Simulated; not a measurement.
# Cd: what changed settings do

The reference input for the program (plane-wave DFT with PAW):

```yaml
crystal:
  lattice:
    - [2.9788725081, 0.0, 0.0]
    - [-1.489436254, 2.5797792666, 0.0]
    - [0.0, 0.0, 5.61765]
  atoms:
    - { symbol: Cd, position: [0.3333333333, 0.6666666667, 0.25] }
    - { symbol: Cd, position: [0.6666666667, 0.3333333333, 0.75] }
basis:
  ecutwfc: 420
kpoints:
  mp_grid: { grid: [6, 6, 4] }
hamiltonian:
  xc: pbe
scf:
  occupations: { method: gaussian, width: 0.1 }
output:
  forces: true
  stress: true
  eigenvalues: true
```

Command:

```bash
dft run input.yaml --threads 1 --pin off --max-ram 1331MiB --backend cpu --events-out ev --progress --plain --runs-dir out
```

The run converges in 6 SCF iterations on 21 irreducible k-points: pressure 3.93 GPa, no gap.

These settings were drawn at random to show what each does; none of the numbers is a converged property of the crystal. Each trial's input is given as a difference from the reference's; energies are extrapolated to zero smearing where there is one, and pressure is positive in compression.

Trial 1:

```diff
-basis:
-  ecutwfc: 420
+basis: {}
 hamiltonian:
+  hubbard: { sites: [{ species: Cd, l: d, u_eff: 3.2 }] }
```

The run converges in 7 SCF iterations on 21 irreducible k-points: pressure 4.49 GPa, no gap. It warns that the count of filled bands differs between k-points. Under a U the state reached may not be the lowest.

Trial 2:

```diff
 hamiltonian:
+  hubbard: { sites: [{ species: Cd, l: d, u: 3.6, j: 0.31 }] }
```

The run converges in 7 SCF iterations on 21 irreducible k-points: pressure 4.50 GPa, no gap. It warns that the count of filled bands differs between k-points.

Trial 3:

```diff
 basis:
-  ecutwfc: 420
+  ecutwfc: 300
 kpoints:
-  mp_grid: { grid: [6, 6, 4] }
+  mp_grid: { kspacing: 0.67 }
+  band_path: { path: [[0, 0, 0], [0.5, 0, 0], [0.5, 0.5, 0.5]], npoints: 8 }
 output:
-  forces: true
-  stress: true
+  forces: false
+  stress: false
+magnetization:
+  spin_polarized: true
+  initial_magnetization: 6.0
+  spin_locking: { lock_magnetization: hard }
```

The run converges in 9 SCF iterations on 8 irreducible k-points: energy 11.99 eV per atom above the reference, no gap, cell moment 6.00 μB. It warns that the cutoff lies under the recommended one, 420 eV for these potentials.

Trial 4:

```diff
 kpoints:
-  mp_grid: { grid: [6, 6, 4] }
+  mp_grid: { grid: [5, 4, 4] }
 hamiltonian:
-  xc: pbe
+  xc: pbesol
 scf:
-  occupations: { method: gaussian, width: 0.1 }
+  occupations: { method: cold, width: "0.02 Ry" }
```

The run converges in 6 SCF iterations on 33 irreducible k-points: pressure -1.60 GPa, largest force 0.022 eV/Å, no gap. It warns that the mesh lowers the symmetry.

Trial 5 (strained):

```diff
 crystal:
   lattice:
-    - [2.9788725081, 0.0, 0.0]
-    - [-1.489436254, 2.5797792666, 0.0]
-    - [0.0, 0.0, 5.61765]
+    - [3.1593616123, -0.0409435669, 0.0642785133]
+    - [-1.6151389751, 2.6130246026, 0.0323867905]
+    - [0.1212184104, 0.140509986, 5.4430833374]
```

The run converges in 6 SCF iterations on 76 irreducible k-points: energy 3.01 meV per atom above the reference, pressure 1.37 GPa, largest force 0.016 eV/Å, no gap.

Trial 6 (strained):

```diff
 crystal:
   lattice:
-    - [2.9788725081, 0.0, 0.0]
-    - [-1.489436254, 2.5797792666, 0.0]
-    - [0.0, 0.0, 5.61765]
+    - [2.9481049582, -0.1202820255, -0.1425491597]
+    - [-1.5782197688, 2.3907700393, -0.1847475081]
+    - [-0.2688236186, -0.5575060242, 6.0273048809]
 basis:
-  ecutwfc: 420
+  ecutwfc: 480
```

The run converges in 6 SCF iterations on 76 irreducible k-points: energy 169 meV per atom above the reference, pressure 12.37 GPa, largest force 0.085 eV/Å, no gap.

Trial 7:

```diff
 hamiltonian:
+  hubbard: { sites: [{ species: Cd, l: d, u_eff: 8.4 }] }
 scf:
-  occupations: { method: gaussian, width: 0.1 }
+  occupations: { method: gaussian, width: 0.06 }
+accuracy: high
```

The run converges in 8 SCF iterations on 21 irreducible k-points: pressure 5.24 GPa, no gap. It warns that the count of filled bands differs between k-points.

Wall times with 2 atoms in the input: PBEsol single point, 2.9 s; PBE+U single point (3 runs), 3 to 3.6 s each; PBE single point (4 runs), 1.8 to 6.6 s each. They ran on one thread (processor not recorded). The times give a sense of scale, and aren't a controlled comparison. The program was a development build.
